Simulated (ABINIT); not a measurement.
# P2W (Cmc2_1) in ABINIT: notebook

Aim: see how the results for P2W move with the level of theory and the settings. Levels: LDA, r2SCAN, TB-mBJ. Tasks: band structure.

Program: ABINIT 10.8.3 (patched build). These are calculated values, not measurements. Logs are shortened: lines on timing, memory, paths and dates and some standing lists are left out, and cuts for length are marked. The log counts tension as positive stress, the text compression.

### 1 The structure

The structure is orthorhombic, space group Cmc2_1 (No. 36). The conventional cell has a = 3.165 Å, b = 11.160 Å, c = 4.973 Å, α = 90.00°, β = 90.00°, γ = 90.00°. Around W (site symmetry m) lie 7 P at 2.48 to 2.49 Å. P (site symmetry m) has 1 P at 2.15 Å as nearest neighbours. P (site symmetry m) has 1 P at 2.15 Å as nearest neighbours.

### 2 Band structure, LDA

File run.abi:

```
# Datasets: ground state, then fixed potential
ndtset 2

# Pseudopotentials
pp_dirpath "./"
pseudos "W.LDA_PW-JTH.xml, P.LDA_PW-JTH.xml"

# Structure
acell 3*1.0 Angstrom
rprim
     1.5824500000    -5.5799500000     0.0000000000
     1.5824500000     5.5799500000     0.0000000000
     0.0000000000     0.0000000000     4.9732000000
ntypat 2
znucl 74 15
natom 6
typat 1 1 2 2 2 2
xcart
     1.5824500000     4.5405169140     2.4866000000
     1.5824500000    -4.5405169140     0.0000000000
     1.5824500000     2.2542998000     1.4934519600
     1.5824500000    -2.2542998000     3.9800519600
     1.5824500000     0.7823089900     3.0669724400
     1.5824500000    -0.7823089900     0.5803724400 Angstrom
chkprim 0
chksymtnons 0
tolsym 1.0e-6

# Plane-wave basis
ecut 20.0
pawecutdg 40.0

# Exchange and correlation
ixc 7

# Bands and occupations
occopt 3
tsmear 0.00183747

# SCF cycle
nstep 100

# Output
iomode 3
prtwf 0
prteig 0
prtebands 0
enunit 1
prtden1 1

# Dataset 1
kptopt1 1
ngkpt1 9 9 6
nshiftk1 1
shiftk1 0.0 0.0 0.0
nband1 29
tolvrs1 1.0e-9

# Dataset 2: bands along G-X-S-R-A-Z-G-Y-X1-A1-T-Y
iscf2 -2
getden2 1
nband2 35
nbdbuf2 4
tolwfr2 1.0e-11
kptopt2 -11
ndivsm2 5
prteig2 1
kptbounds2
     0.0000000000     0.0000000000     0.0000000000
     0.2701066347     0.2701066347     0.0000000000
     0.0000000000     0.5000000000     0.0000000000
     0.0000000000     0.5000000000     0.5000000000
     0.2701066347     0.2701066347     0.5000000000
     0.0000000000     0.0000000000     0.5000000000
     0.0000000000     0.0000000000     0.0000000000
    -0.5000000000     0.5000000000     0.0000000000
    -0.2701066347     0.7298933653     0.0000000000
    -0.2701066347     0.7298933653     0.5000000000
    -0.5000000000     0.5000000000     0.5000000000
    -0.5000000000     0.5000000000     0.0000000000
```

Potentials or basis: JTH PAW LDA v2.0.

Run with:

```console
$ mpirun --bind-to none -np 4 abinit run.abi > log 2>&1
```

run.abo:

```text
.Version 10.8.3 of ABINIT
 DATASET    1 : space group Cm c 2_1 (# 36); Bravais oC (1-face-center ortho.)
================================================================================
 Values of the parameters that define the memory need for DATASET  1.
     intxc =       0    ionmov =       0      iscf =      17    lmnmax =      18
     lnmax =       6     mgfft =      48  mpssoang =       3    mqgrid =    3001
     natom =       6  nloc_mem =       2    nspden =       1   nspinor =       1
    nsppol =       1      nsym =       4    n1xccc =       1    ntypat =       2
    occopt =       3   xclevel =       1
       mpw =        2562          nfft =       92160          nkpt =         100
Pmy_natom=         2
 PAW method is used; the additional fine FFT grid is defined by:
   mgfftf=        64    nfftf =    221184
================================================================================
================================================================================

 DATASET    2 : space group Cm c 2_1 (# 36); Bravais oC (1-face-center ortho.)
================================================================================
 Values of the parameters that define the memory need for DATASET  2.
     intxc =       0    ionmov =       0      iscf =      -2    lmnmax =      18
     lnmax =       6     mgfft =      48  mpssoang =       3    mqgrid =    3001
     natom =       6  nloc_mem =       2    nspden =       1   nspinor =       1
    nsppol =       1      nsym =       4    n1xccc =       1    ntypat =       2
    occopt =       3   xclevel =       1
       mpw =        2564          nfft =       92160          nkpt =         133
Pmy_natom=         2
 PAW method is used; the additional fine FFT grid is defined by:
   mgfftf=        64    nfftf =    221184
================================================================================
================================================================================

--------------------------------------------------------------------------------
------------- Echo of variables that govern the present computation ------------
--------------------------------------------------------------------------------
 -outvars: echo values of preprocessed input variables --------
            acell      1.8897261259E+00  1.8897261259E+00  1.8897261259E+00 Bohr
              amu      1.83850000E+02  3.09737620E+01
          chkprim           0
      chksymtnons           0
             ecut      2.00000000E+01 Hartree
           enunit           1
           getden1          0
           getden2          1
             iscf1         17
             iscf2         -2
                       outvar_i_n : Printing only first  50 k-points.
              ixc           7
           jdtset        1    2
                       outvar_i_n : Printing only first  50 k-points.
           kptopt1          1
           kptopt2        -11
         kptrlatt        9    0    0      0    9    0      0    0    6
          kptrlen1     5.38271479E+01
          kptrlen2     3.00000000E+01
            natom           6
            nband1         29
            nband2         35
           nbdbuf1          0
           nbdbuf2          4
           ndtset           2
           ndivsm1          0
           ndivsm2          5
            ngfft          48      48      40
          ngfftdg          64      64      54
             nkpt1        100
             nkpt2        133
            nstep         100
             nsym           4
           ntypat           2
                       prtocc : prtvol=0, do not print more k-points.
           occopt           3
        pawecutdg      4.00000000E+01 Hartree
        prtebands           0
           prteig1          0
           prteig2          1
            prtwf           0
            rprim      1.5824500000E+00 -5.5799500000E+00  0.0000000000E+00
                       1.5824500000E+00  5.5799500000E+00  0.0000000000E+00
                       0.0000000000E+00  0.0000000000E+00  4.9732000000E+00
           shiftk1     0.00000000E+00  0.00000000E+00  0.00000000E+00
           shiftk2     5.00000000E-01  5.00000000E-01  5.00000000E-01
[... 1894 lines left out ...]
 -2.3310E+00 -2.3307E+00 -1.0192E+00 -1.0185E+00 -1.0181E+00 -1.0161E+00
 -1.0141E+00 -1.0137E+00 -1.3369E-01 -1.2304E-01  2.8374E-02  3.4683E-02
  1.1932E-01  1.2713E-01  1.9358E-01  2.5737E-01  2.5884E-01  2.7216E-01
  2.9963E-01  2.9994E-01  3.2847E-01  3.3886E-01  3.4741E-01  3.6358E-01
  3.8632E-01  4.0988E-01  4.2863E-01  4.7232E-01  4.9119E-01  5.4325E-01
  5.4586E-01  5.7142E-01  5.9870E-01  6.3767E-01  6.5743E-01

--- !ResultsGS
iteration_state: {dtset: 2, }
comment   : Summary of ground state results
lattice_vectors:
- [  2.9903971, -10.5445773,   0.0000000, ]
- [  2.9903971,  10.5445773,   0.0000000, ]
- [  0.0000000,   0.0000000,   9.3979860, ]
lattice_lengths: [  10.96041,   10.96041,    9.39799, ]
lattice_angles: [ 90.000,  90.000, 148.334, ] # degrees, (23, 13, 12)
lattice_volume:   5.9268349E+02
convergence: {deltae:  0.000E+00, res2:  0.000E+00, residm:  9.993E-12, diffor:  0.000E+00, }
etotal    :  -1.65619658E+02
entropy   :   0.00000000E+00
fermie    :   3.92176330E-01
cartesian_stress_tensor: null
pressure_GPa: null
xred      :
- [  9.3140E-02,   9.0686E-01,   5.0000E-01,  W]
- [  9.0686E-01,   9.3140E-02,   0.0000E+00,  W]
- [  2.9800E-01,   7.0200E-01,   3.0030E-01,  P]
- [  7.0200E-01,   2.9800E-01,   8.0030E-01,  P]
- [  4.2990E-01,   5.7010E-01,   6.1670E-01,  P]
- [  5.7010E-01,   4.2990E-01,   1.1670E-01,  P]
cartesian_forces: null
force_length_stats: {min: null, max: null, mean: null, }
...

 Integrated electronic density in atomic spheres:
 ------------------------------------------------
 Atom  Sphere_radius  Integrated_density
    1        2.41189         11.84517124
    2        2.41189         11.84517124
    3        1.60765          1.59939259
    4        1.60765          1.59939259
    5        1.60765          1.61457959
    6        1.60765          1.61457959

================================================================================

 ----iterations are completed or convergence reached----

 Mean square residual over all n,k,spin=   52.398E-13; max=  99.927E-13
 reduced coordinates (array xred) for    6 atoms
       0.093140000000      0.906860000000      0.500000000000
       0.906860000000      0.093140000000      0.000000000000
       0.298000000000      0.702000000000      0.300300000000
       0.702000000000      0.298000000000      0.800300000000
       0.429900000000      0.570100000000      0.616700000000
       0.570100000000      0.429900000000      0.116700000000

 cartesian coordinates (angstrom) at end:
    1      1.58245000000000     4.54051691400000     2.48660000000000
    2      1.58245000000000    -4.54051691400000     0.00000000000000
    3      1.58245000000000     2.25429980000000     1.49345196000000
    4      1.58245000000000    -2.25429980000000     3.98005196000000
    5      1.58245000000000     0.78230899000000     3.06697244000000
    6      1.58245000000000    -0.78230899000000     0.58037244000000
 length scales=  1.889726125908  1.889726125908  1.889726125908 bohr
              =  1.000000000000  1.000000000000  1.000000000000 angstroms
 Eigenvalues (   eV  ) for nkpt= 133  k points:
 kpt#   1, nband= 35, wtk=  1.00000, kpt=  0.0000  0.0000  0.0000 (reduced coord)
 -63.42878  -63.42220  -27.73381  -27.71580  -27.70542  -27.65415  -27.59402  -27.57786
  -4.61773   -1.86333    0.32413    1.03202    3.19571    4.12965    5.20990    5.84940
   6.57358    8.03311    8.09638    8.13080    8.50804    9.09413    9.44543    9.73450
  10.91448   11.95928   11.96925   12.61006   13.46340   14.75042   15.14295   15.90766
  16.14211   16.54793   16.69302
 kpt#   2, nband= 35, wtk=  1.00000, kpt=  0.0150  0.0150  0.0000 (reduced coord)
 -63.42869  -63.42212  -27.73617  -27.71807  -27.70511  -27.65385  -27.59376  -27.57763
  -4.60472   -1.85559    0.32801    1.03379    3.21477    4.13747    5.22266    5.84470
   6.56493    7.95243    7.95849    8.18032    8.49547    9.10455    9.46077    9.75303
  10.96500   11.91934   12.02992   12.61792   13.44300   14.77701   15.07236   15.84178
  16.16721   16.60132   16.66504
 kpt#   3, nband= 35, wtk=  1.00000, kpt=  0.0300  0.0300  0.0000 (reduced coord)
 -63.42844  -63.42187  -27.74316  -27.72471  -27.70419  -27.65297  -27.59300  -27.57691
  -4.56584   -1.83255    0.33945    1.03880    3.27156    4.16136    5.25918    5.83116
   6.53964    7.72261    7.73211    8.18072    8.46062    9.10506    9.50305    9.81652
  11.09200   11.87576   12.13474   12.63711   13.39565   14.84662   14.90385   15.67007
[... 767 lines left out ...]
  10.70335   11.33546   11.67450   12.87773   13.35926   14.53758   14.87972   15.73761
  16.21506   17.26010   17.54582
 kpt# 132, nband= 35, wtk=  1.00000, kpt= -0.5000  0.5000  0.0455 (reduced coord)
 -63.42869  -63.42229  -27.73419  -27.71545  -27.70283  -27.65003  -27.59574  -27.58372
  -3.62604   -3.33811    0.72764    0.88200    3.31430    3.48196    5.30204    6.97376
   7.04365    7.43177    8.14256    8.14367    8.89404    9.20590    9.47206    9.88336
  10.56282   11.20407   11.66646   12.85845   13.36307   14.70880   14.86010   15.60878
  16.27258   17.32862   17.76931
 kpt# 133, nband= 35, wtk=  1.00000, kpt= -0.5000  0.5000  0.0000 (reduced coord)
 -63.42872  -63.42226  -27.73428  -27.71535  -27.70278  -27.64912  -27.59643  -27.58395
  -3.63798   -3.34797    0.77210    0.94378    3.24675    3.45935    5.26770    7.00328
   7.04337    7.40578    8.15344    8.16173    8.93820    9.22073    9.45339    9.89342
  10.51227   11.15339   11.66364   12.85260   13.36589   14.78257   14.85365   15.54906
  16.29150   17.35182   17.88960

== END DATASET(S) ==============================================================
================================================================================

 -outvars: echo values of variables after computation  --------
            acell      1.8897261259E+00  1.8897261259E+00  1.8897261259E+00 Bohr
           etotal1    -1.6561965845E+02
            fcart1    -1.0239987714E-19 -7.2359161738E-04 -8.0947260744E-04
                       5.7168718730E-21  7.2359161738E-04 -8.0947260744E-04
                       2.6491022647E-19  1.0328248527E-03 -2.4886740890E-03
                      -7.1544215945E-20 -1.0328248527E-03 -2.4886740890E-03
                       2.8896102889E-19 -3.3777282007E-03  3.2981466964E-03
                      -3.8564403415E-19  3.3777282007E-03  3.2981466964E-03
            rprim      1.5824500000E+00 -5.5799500000E+00  0.0000000000E+00
                       1.5824500000E+00  5.5799500000E+00  0.0000000000E+00
                       0.0000000000E+00  0.0000000000E+00  4.9732000000E+00
           strten1     1.9060755745E-04  1.8418908554E-04  1.8355648816E-04
                       0.0000000000E+00  0.0000000000E+00  0.0000000000E+00
           xangst      1.5824500000E+00  4.5405169140E+00  2.4866000000E+00
                       1.5824500000E+00 -4.5405169140E+00  0.0000000000E+00
                       1.5824500000E+00  2.2542998000E+00  1.4934519600E+00
                       1.5824500000E+00 -2.2542998000E+00  3.9800519600E+00
                       1.5824500000E+00  7.8230899000E-01  3.0669724400E+00
                       1.5824500000E+00 -7.8230899000E-01  5.8037244000E-01
             xred      9.3140000000E-02  9.0686000000E-01  5.0000000000E-01
                       9.0686000000E-01  9.3140000000E-02  0.0000000000E+00
                       2.9800000000E-01  7.0200000000E-01  3.0030000000E-01
                       7.0200000000E-01  2.9800000000E-01  8.0030000000E-01
                       4.2990000000E-01  5.7010000000E-01  6.1670000000E-01
                       5.7010000000E-01  4.2990000000E-01  1.1670000000E-01
 Calculation completed.
```

Run time: 4.6 min. Hardware: 4 MPI ranks of Intel Xeon Platinum 8259CL at 2.50GHz (Skylake/Cascade Lake), shared host; peak memory 0.72 GiB.

Results:

| Property | Result |
| --- | --- |
| Free energy | -4506.7405 eV |
| Pressure | -5.5 GPa |
| Largest force | 0.243 eV/Å |
| Band gap on the k mesh | none (metal or under the smearing width) |
| Valence electrons inside the program's atomic spheres | W 11.85; P 1.60, 1.61 |

Forces in eV/Å, atoms in the order of the input:
```
W    0.000 -0.037 -0.042
W    0.000  0.037 -0.042
P    0.000  0.053 -0.128
P    0.000 -0.053 -0.128
P    0.000 -0.174  0.170
P    0.000  0.174  0.170
```

Levels at the corners of the path, in eV from the Fermi level:
| point | band 22 | band 23 | band 24 | band 25 | band 26 | band 27 |
| --- | --- | --- | --- | --- | --- | --- |
| Γ | -1.58 | -1.23 | -0.94 | 0.24 | 1.29 | 1.30 |
| X | -2.35 | -1.94 | 0.10 | 1.41 | 1.95 | 2.63 |
| S | -2.74 | -1.65 | 0.20 | 1.07 | 2.23 | 2.68 |
| R | -3.33 | -1.05 | -1.05 | 1.27 | 1.27 | 2.59 |
| A | -3.21 | -1.23 | -1.23 | 1.81 | 1.81 | 2.56 |
| Z | -1.18 | -0.22 | -0.22 | 0.94 | 0.94 | 1.94 |
| Γ | -1.58 | -1.23 | -0.94 | 0.24 | 1.29 | 1.30 |
| Y | -1.45 | -1.22 | -0.78 | -0.16 | 0.48 | 0.99 |
| X1 | -2.35 | -1.94 | 0.10 | 1.41 | 1.95 | 2.63 |
| A1 | -3.21 | -1.23 | -1.23 | 1.81 | 1.81 | 2.56 |
| T | -1.77 | -1.16 | -1.16 | 1.00 | 1.00 | 2.73 |
| Y | -1.45 | -1.22 | -0.78 | -0.16 | 0.48 | 0.99 |

Caveat: spin-orbit coupling is left out, which moves the levels of the heavy elements.

### 3 Band structure, r2SCAN

Edit run.abi of step 2 so:

```diff
@@ -5,3 +5,3 @@
 pp_dirpath "./"
-pseudos "W.LDA_PW-JTH.xml, P.LDA_PW-JTH.xml"
+pseudos "W.GGA_PBE-JTH.xml, P.GGA_PBE-JTH.xml"
 
@@ -29,7 +29,9 @@
 # Plane-wave basis
-ecut 20.0
-pawecutdg 40.0
+ecut 24.0
+pawecutdg 46.0
 
 # Exchange and correlation
-ixc 7
+ixc -497498
+usekden 1
+pawxcdev 0
 
@@ -49,2 +51,3 @@
 prtden1 1
+prtkden1 1
 
@@ -52,3 +55,3 @@
 kptopt1 1
-ngkpt1 9 9 6
+ngkpt1 6 6 4
 nshiftk1 1
@@ -56,3 +59,3 @@
 nband1 29
-tolvrs1 1.0e-9
+tolvrs1 1.0e-7
 
@@ -61,2 +64,3 @@
 getden2 1
+getkden2 1
 nband2 35
@@ -67,2 +71,3 @@
 prteig2 1
+prtvol2 -3
 kptbounds2
```

Potentials or basis: JTH PAW PBE v2.0.

Run with:

```console
$ mpirun --bind-to none -np 4 abinit run.abi > log 2>&1
```

run.abo:

```text
.Version 10.8.3 of ABINIT
 DATASET    1 : space group Cm c 2_1 (# 36); Bravais oC (1-face-center ortho.)
================================================================================
 Values of the parameters that define the memory need for DATASET  1.
     intxc =       0    ionmov =       0      iscf =      17    lmnmax =      18
     lnmax =       6     mgfft =      50  mpssoang =       3    mqgrid =    3001
     natom =       6  nloc_mem =       2    nspden =       1   nspinor =       1
    nsppol =       1      nsym =       4    n1xccc =       1    ntypat =       2
    occopt =       3   xclevel =       2
       mpw =        3351          nfft =      112500          nkpt =          39
Pmy_natom=         2
 PAW method is used; the additional fine FFT grid is defined by:
   mgfftf=        72    nfftf =    311040
================================================================================
================================================================================

[... 2847 lines left out ...]
                      -1.9139570365E-19 -3.2893743310E-03  6.6317950106E-04
                      -5.8206833847E-19  3.2893743310E-03  6.6317950106E-04
                       1.1925263720E-19 -9.2230913729E-04 -5.8462598781E-05
                       2.6747938386E-19  9.2230913729E-04 -5.8462598781E-05
            rprim      1.5824500000E+00 -5.5799500000E+00  0.0000000000E+00
                       1.5824500000E+00  5.5799500000E+00  0.0000000000E+00
                       0.0000000000E+00  0.0000000000E+00  4.9732000000E+00
           strten1    -1.1011204442E-04 -4.6351818256E-05 -5.1372837923E-05
                       0.0000000000E+00  0.0000000000E+00  0.0000000000E+00
           xangst      1.5824500000E+00  4.5405169140E+00  2.4866000000E+00
                       1.5824500000E+00 -4.5405169140E+00  0.0000000000E+00
                       1.5824500000E+00  2.2542998000E+00  1.4934519600E+00
                       1.5824500000E+00 -2.2542998000E+00  3.9800519600E+00
                       1.5824500000E+00  7.8230899000E-01  3.0669724400E+00
                       1.5824500000E+00 -7.8230899000E-01  5.8037244000E-01
             xred      9.3140000000E-02  9.0686000000E-01  5.0000000000E-01
                       9.0686000000E-01  9.3140000000E-02  0.0000000000E+00
                       2.9800000000E-01  7.0200000000E-01  3.0030000000E-01
                       7.0200000000E-01  2.9800000000E-01  8.0030000000E-01
                       4.2990000000E-01  5.7010000000E-01  6.1670000000E-01
                       5.7010000000E-01  4.2990000000E-01  1.1670000000E-01
 Calculation completed.
```

Wall time 11 min (4 MPI ranks of Arm Neoverse V1, shared host); peak memory 1.2 GiB.

Results:

```
Free energy                                           : -1931.0000 eV
Pressure                                              : 2.0 GPa
Largest force                                         : 0.173 eV/Å
Band gap on the k mesh                                : none (metal or under the smearing width)
Valence electrons inside the program's atomic spheres : W 11.82; P 1.58, 1.59
```

Forces in eV/Å, atoms in the order of the input:
```
W    0.000  0.026 -0.031
W    0.000 -0.026 -0.031
P    0.000 -0.169  0.034
P    0.000  0.169  0.034
P    0.000 -0.047 -0.003
P    0.000  0.047 -0.003
```

Levels at the corners of the path, in eV from the Fermi level:
```
point  band 20  band 21  band 22  band 23  band 24  band 25  band 26  band 27  band 28  band 29
    Γ    -2.76    -2.34    -1.67    -1.28    -1.07     0.33     1.27     1.41     2.10     2.88
    X    -3.56    -3.47    -2.63    -2.06     0.05     1.52     2.14     2.86     2.93     3.26
    S    -3.93    -3.23    -3.06    -1.78     0.16     1.21     2.45     2.93     3.03     3.39
    R    -3.95    -3.61    -3.61    -1.15    -1.15     1.43     1.43     2.83     2.83     3.67
    A    -4.08    -3.46    -3.46    -1.33    -1.33     1.97     1.97     2.80     2.80     3.40
    Z    -3.09    -1.29    -1.29    -0.29    -0.29     1.01     1.01     1.95     1.95     4.03
    Γ    -2.76    -2.34    -1.67    -1.28    -1.07     0.33     1.27     1.41     2.10     2.88
    Y    -2.72    -1.89    -1.67    -1.37    -0.93    -0.21     0.55     1.11     2.25     2.93
   X1    -3.56    -3.47    -2.63    -2.06     0.05     1.52     2.14     2.86     2.93     3.26
   A1    -4.08    -3.46    -3.46    -1.33    -1.33     1.97     1.97     2.80     2.80     3.40
    T    -3.32    -1.91    -1.91    -1.29    -1.29     1.07     1.07     2.79     2.79     3.24
    Y    -2.72    -1.89    -1.67    -1.37    -0.93    -0.21     0.55     1.11     2.25     2.93
```

Caveat: totals of a meta-GGA on PAW files have another zero than those of a GGA; the PAW data sets were made with another functional, which shifts forces and pressure a little; spin-orbit coupling is left out, which moves the levels of the heavy elements.

(Continued in part 2 of 2.)
